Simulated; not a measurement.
Runs of the program on MoS2. The cell holds a slab with vacuum, 12 atoms: a = 3.184 Å, b = 3.184 Å, c = 34.479 Å, α = 90.00°, β = 90.00°, γ = 120.00°.

```tsv
level	cell	k mesh	target pressure (GPa)	gap on the mesh (eV)	relaxed volume (Å³/atom)
PBEsol+D3(BJ)-ATM	relaxed	10 × 10 × 1	-	0.77	22.75
LDA	relaxed to 5 GPa	7 × 7 × 1	5	(c)	-
PBEsol+D4	relaxed	10 × 10 × 1	-	0.85	23.15
PBEsol+D3(BJ)	relaxed	10 × 10 × 1	-	(b)	16.34
PBEsol	relaxed	10 × 10 × 1	-	1.16	(a)
```

Alike in all rows: task relaxation of cell and atoms; potentials or basis built-in PAW; no spin polarisation; cutoff (eV) 420; smearing fermi-dirac 0.05 eV.

Q: Estimate the missing entries.

A: (a) 24.26; (b) 0.57; (c) 0.56.

Caveats: the plane-wave basis is chosen anew once the cell has moved, so the energies of steps on either side of that aren't comparable; the PAW data sets come from PBE, with cores solved anew for the run's functional, which leaves a small shift of forces and pressure; the volume moved by over 15 % (some runs); without dispersion, layers of such crystals drift apart on relaxing, which shifts levels and gaps (some runs); volumes and pressures include the vacuum (some runs); odd divisions of the mesh miss points on the zone boundary, where band edges often lie, so the gap on the mesh can be too wide (some runs).

A k mesh can miss the band edges, and the runs leave out spin-orbit coupling on Mo.

Time and hardware: 5 timed runs behind this (inputs of 12 atoms) needed 36 s to 3.5 min of wall time each (median 40 s), on 4 threads of Arm Neoverse V1. Among them: PBEsol cell relaxation, 36 s; PBEsol+D4 cell relaxation, 37 s; LDA cell relaxation, 79 s; PBEsol+D3(BJ) cell relaxation, 3.5 min. This isn't a like-for-like benchmark. The hosts were shared, so the times are rough. The program was a development build.
